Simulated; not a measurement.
Crystal: YHSe.

```
Y Se H
1.0
     3.84093    0.00000    0.00000
    -1.92047    3.32634    0.00000
     0.00000    0.00000    3.91555
Y Se H
1 1 1
Direct
  0.00000 0.00000 0.00000
  0.66667 0.33333 0.50000
  0.33333 0.66667 0.00000
```

The cell comes from a database or a generator and needn't be the stable form of this composition.

```yaml
Program: an electronic-structure code
Task: relaxation of cell and atoms
Functional: PBE
Dispersion: D4
Potentials_or_basis: built-in PAW
Cutoff: "420 eV (not typed: the program's choice for these potentials)"
k_mesh: 8 × 8 × 7
Occupations: fermi-dirac, width 0.05 eV
Spin: no spin polarisation
```

At the start: volume 16.68 Å³/atom.

Task: Where does the relaxation end?

Result: It ends after 5 steps and the volume is 16.19 Å³/atom (-2.9 %); space group P-6m2 (No. 187, to 0.05 Å).

Step by step:
```
step  energy change (eV)  largest force (eV/Å)  volume (Å³)
   1              0.0000                0.0000        50.03
   2             -0.0120                0.0000        48.63
   3             -0.0121                0.0000        48.55
   4             -0.0121                0.0000        48.56
   5             -0.0117                0.0000        48.56
```

Final structure:
```xyz
3
Lattice="3.8005 0.0000 0.0000 -1.9002 3.2913 0.0000 0.0000 0.0000 3.8817" Properties=species:S:1:pos:R:3 pbc="T T T"
Y     0.0000    0.0000    0.0000
Se    1.9002    1.0971    1.9409
H     0.0000    2.1942    0.0000
```

Caveat: the plane-wave basis is chosen anew once the cell has moved, so the energies of steps on either side of that aren't comparable.

Cost: the PBE+D4 cell relaxation behind this (3 atoms in its input) took 12 s on 2 threads of Arm Neoverse V2, with a peak memory of 0.36 GiB. The command was `dft run input.yaml --threads 2 --pin off --max-ram 5632MiB --backend cpu --events-out ev --progress --plain --runs-dir out`. The host was shared, so the time is rough. The program was a development build.
